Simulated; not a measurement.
**Relaxing Bi2Pd**

**The experiment.** The Crystallography Open Database holds a cell as deposited of monoclinic Bi2Pd (space group C2/m), temperature not stated (1957): axes, shortest first, 4.250, 5.665, 12.740 Å, 24.95 Å³/atom.

The computed numbers are results of PBE, scalar-relativistic (no spin polarisation) in a plane-wave PAW code at 420 eV, Γ-centred 8×8×6 mesh, 0.05 eV Gaussian smearing. The datasets are the program's generated set soft_2.

The chain of runs began from a cell as deposited in COD, expanded in volume.

The start, 1 % over the database's volume:

```
Bi Pd
1.0
     6.39116   -2.13206    0.00000
     6.39116    2.13206    0.00000
    -1.23795    0.00000    5.54737
Bi Pd
4 2
Cartesian
  1.5967 0.0000 1.7807
  9.9477 0.0000 3.7667
  6.3772 0.0000 4.4157
  5.1672 0.0000 1.1317
  1.8737 0.0000 4.5488
  9.6707 0.0000 0.9985
```

The runs in order:

| run | level | k-mesh | kind | V (Å³/atom) | P (GPa) | E − E(final) (meV/atom) | gap on the mesh (eV) |
| --- | --- | --- | --- | --- | --- | --- | --- |
| 1 | PBE | 8×8×6 | cell and atoms relaxed | 26.19 | 0.0 | 0.0 | metal |

The cell is relaxed to zero pressure at this level.

The final structure (symmetry read at 0.01 Å). Symmetry: C2/m, No. 12, monoclinic system. Conventional cell: a = 12.931 Å, b = 4.332 Å, c = 5.765 Å, α = 90.00°, β = 103.32°, γ = 90.00°. Bi (site symmetry m) is surrounded by 4 Pd at 2.88 to 3.09 Å. Around Bi (site symmetry m) lie 3 Pd at 2.88 to 2.99 Å. Pd (site symmetry m) is surrounded by 2 Pd at 2.88 Å and 7 Bi at 2.88 to 3.09 Å. (Neighbours are counted to 15 % beyond the shortest distance.)

- At the final geometry the gap, band path included, is zero (metallic).
- The equation of state gives B0 = 54 GPa.
- Against the elements' standard states, run alike and uncorrected, the formation energy is -0.24 eV/atom.
- The runs in the table took roughly 6 core-minutes.

**Against experiment.** PBE gives 4.332, 5.765, 12.931 Å and 26.19 Å³/atom, +5.0 % in volume (+1.6 % in length) from the database's cell. PBE usually overestimates volumes by a few per cent. The static lattice also lacks zero-point motion and thermal expansion, roughly 0.9 to 2.2 % in volume at 300 K (room temperature assumed) by Grüneisen's rule, γ·3k_BT/(B0·V0) with γ of 1 to 2.5, so its own overestimate is larger than the figure. Spin–orbit coupling, left out, also moves the volume of such heavy elements' compounds.

The equation of state has an unusual shape (B0′ outside 2.8 to 7.5), so B0 is less sure. These numbers lack spin–orbit coupling.

Hardware used for the timed runs behind this: 4 threads of AMD EPYC 7R43 (Zen 3). The hosts were shared, and the program was a development build.
